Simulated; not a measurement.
Write the native input for the program that does the following.

| Property | Result |
| --- | --- |
| Task | single point |
| Functional | PBE |
| Potentials or basis | built-in PAW |
| Cutoff | 420 eV (not typed: the program's choice for these potentials) |
| k mesh | 9 × 9 × 9 |
| Occupations | fermi-dirac, width 0.05 eV |
| Spin | no spin polarisation |

Crystal: TaS2.

```
CELL_PARAMETERS angstrom
1.67991 0.96990 12.46710
-1.67991 0.96990 12.46710
0.00000 -1.93980 12.46710
ATOMIC_POSITIONS crystal
Ta 0.92717 0.89966 0.92236
Ta 0.07943 0.09753 0.07369
S 0.62240 0.63008 0.62460
S 0.77985 0.79365 0.79480
S 0.51829 0.54175 0.56637
S 0.36605 0.37441 0.38745
```

The cell comes from a database or a generator and needn't be the stable form of this composition.

The cell isn't the ideal one: atoms moved at random, drawn with an rms of 0.05 Å.

The input as run:

input.yaml

```yaml
crystal:
  lattice:
    - [1.6799122702, 0.9698978014, 12.4671008722]
    - [-1.6799122702, 0.9698978014, 12.4671008722]
    - [0.0, -1.9397956028, 12.4671008722]
  atoms:
    - { symbol: Ta, position: [0.92717, 0.899656, 0.922364] }
    - { symbol: Ta, position: [0.079432, 0.097525, 0.073687] }
    - { symbol: S, position: [0.622395, 0.630083, 0.624596] }
    - { symbol: S, position: [0.779854, 0.793647, 0.794805] }
    - { symbol: S, position: [0.518286, 0.54175, 0.566373] }
    - { symbol: S, position: [0.366054, 0.374408, 0.387453] }
hamiltonian:
  xc: pbe
  pseudopotentials: { kind: paw }
kpoints:
  mp_grid: { grid: [9, 9, 9] }
scf:
  occupations: { method: fermi_dirac, width: 0.05 }
output:
  forces: true
  stress: true
  eigenvalues: true
```

Potentials or basis: built-in PAW.

The run is started by

```bash
$ dft run input.yaml --threads 2 --pin off --max-ram 5120MiB --backend cpu --events-out ev --progress --plain --runs-dir out
```

Results of the run:

```
Pressure               : 1.9 GPa
Largest force          : 1.345 eV/Å
Band gap on the k mesh : none (metal or under the smearing width)
```

Run time: 47 s on 2 threads of Intel(R) Xeon(R) Platinum 8259CL CPU @ 2.50GHz (Skylake/Cascade Lake), with other jobs on the host, peak memory 1.2 GiB.
